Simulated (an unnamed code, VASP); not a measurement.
**Two plane-wave programs on Li**

```xyz
2
Lattice="3.1110 0.0000 0.0000 -1.5555 2.6942 0.0000 0.0000 0.0000 5.0930" Properties=species:S:1:pos:R:3 pbc="T T T"
Li    0.0000    1.7961    1.2732
Li    1.5555    0.8981    3.8197
```

Alike in both runs: task electric field gradients; functional PBEsol; k mesh 15 × 15 × 8; occupations fermi-dirac, width 0.08 eV; no spin polarisation.

|  | VASP | unnamed code |
| --- | --- | --- |
| version | VASP 6.6.1 | unnamed code |
| potentials or method | VASP PAW PBE potentials, release 64 (Li_sv) | PAW with the unnamed code's default frozen-core files, scalar-relativistic |
| plane-wave cutoff (eV) | 520 | 420 |
| valence electrons in the cell | 6 | 6 |

|  | VASP | unnamed code | unnamed code less VASP |
| --- | --- | --- | --- |
| Vzz of the field gradient on the site that differs most (V/Å²) | 0.0 | 0.0 | 0.00 |

With one functional, cell and mesh, what is left measures potentials, basis and numerics.
